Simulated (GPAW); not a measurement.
The system is ZnPt.

```
Pt Zn
1.0
     2.86400    0.00000    0.00000
     0.00000    2.86400    0.00000
     0.00000    0.00000    3.51000
Pt Zn
1 1
Cartesian
  0.0000 0.0000 0.0000
  1.4320 1.4320 1.7550
```

Base run:

```yaml
Program: GPAW 26.7.0
Functional: LDA
Potentials_or_basis: the program's PAW data sets (release 1.2.1) made for this functional
Cutoff: 600 eV
Basis: pw
k_mesh: 9 × 9 × 8
Occupations: fermi-dirac, width 0.05 eV
Spin: no spin polarisation
```

Its results: pressure -11.4 GPa.

After a change of settings the same cell gave: pressure 5.6 GPa. Which change was it?
A. functional from LDA to PBE; potentials or basis from the program's PAW data sets (release 1.2.1) made for this functional to GPAW PAW data sets (gpaw-data 1.2.1)
B. functional from LDA to revPBE
C. functional from LDA to RPBE
D. functional from LDA to BLYP; potentials or basis from the program's PAW data sets (release 1.2.1) made for this functional to PAW data sets generated in the run's folder for this functional

B.

revPBE binds less tightly than LDA, so the same cell stands under more pressure.

Cost: 6 timed runs behind this (inputs of 2 atoms) took 41 to 48 s of wall time each (median 46 s), on one thread of Arm Neoverse V2. Among them: LDA band structure, 41 s; PBE band structure, 43 s; revPBE band structure, 46 s; RPBE band structure, 47 s. The times give a sense of scale, and aren't a controlled comparison. The hosts were shared with other jobs.
